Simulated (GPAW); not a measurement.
Runs of GPAW 26.7.0 on LaS. Symmetry: Fm-3m, No. 225, cubic system. Conventional cell: a = 5.854 Å, b = 5.854 Å, c = 5.854 Å, α = 90.00°, β = 90.00°, γ = 90.00°. Around La (site symmetry m-3m) lie 6 S at 2.93 Å. S (site symmetry m-3m) is surrounded by 6 La at 2.93 Å. 

| task | level | potentials or basis | spin | cell | k mesh | band path | band points | optimizer | fmax | max steps | pressure (GPa) |
| --- | --- | --- | --- | --- | --- | --- | --- | --- | --- | --- | --- |
| band structure | LDA | the program's PAW data sets (release 1.2.1) made for this functional, pw | off | as given | 8 × 8 × 8 | GXWKGLUWLK,UX | 60 | - | - | - | (a) |
| relaxation of cell and atoms | LDA | the program's PAW data sets (release 1.2.1) made for this functional, pw | off | relaxed | 8 × 8 × 8 | - | - | BFGS | 0.05 eV/Å | 60 | 0.2 |
| band structure | r2SCAN | GPAW PAW data sets (gpaw-data 1.2.1), pw | off | as given | 8 × 8 × 8 | GXWKGLUWLK,UX | 60 | - | - | - | 1.7 |
| band structure | r2SCAN | GPAW PAW data sets (gpaw-data 1.2.1), pw | SOC, no magnetisation | as given | 6 × 6 × 6 | GXWKGLUWLK,UX | 80 | - | - | - | 1.6 |

Alike in all rows: cutoff (eV) 800; smearing fermi-dirac 0.05 eV.

Estimate the missing entries.

(a) -3.7.

Caveats: one-centre terms of the f shell are cut off; the PAW data sets were made with another functional, which shifts forces and pressure a little (some runs); the real-space grid changes only in steps as the cell moves (some runs); spin-orbit coupling was added after a scalar SCF, so levels and gaps hold it while energy, forces, pressure and moments don't (some runs).

Runs at the PBE level aren't shown here.

Wall-clock times with 2 atoms in the input: LDA band structure, 91 s; LDA cell relaxation, 92 s; r2SCAN band structure (2 runs), 5.6 to 5.9 min each. They ran on one thread of Arm Neoverse V1. Each time covers all that its run computed. The hosts were shared with other jobs.
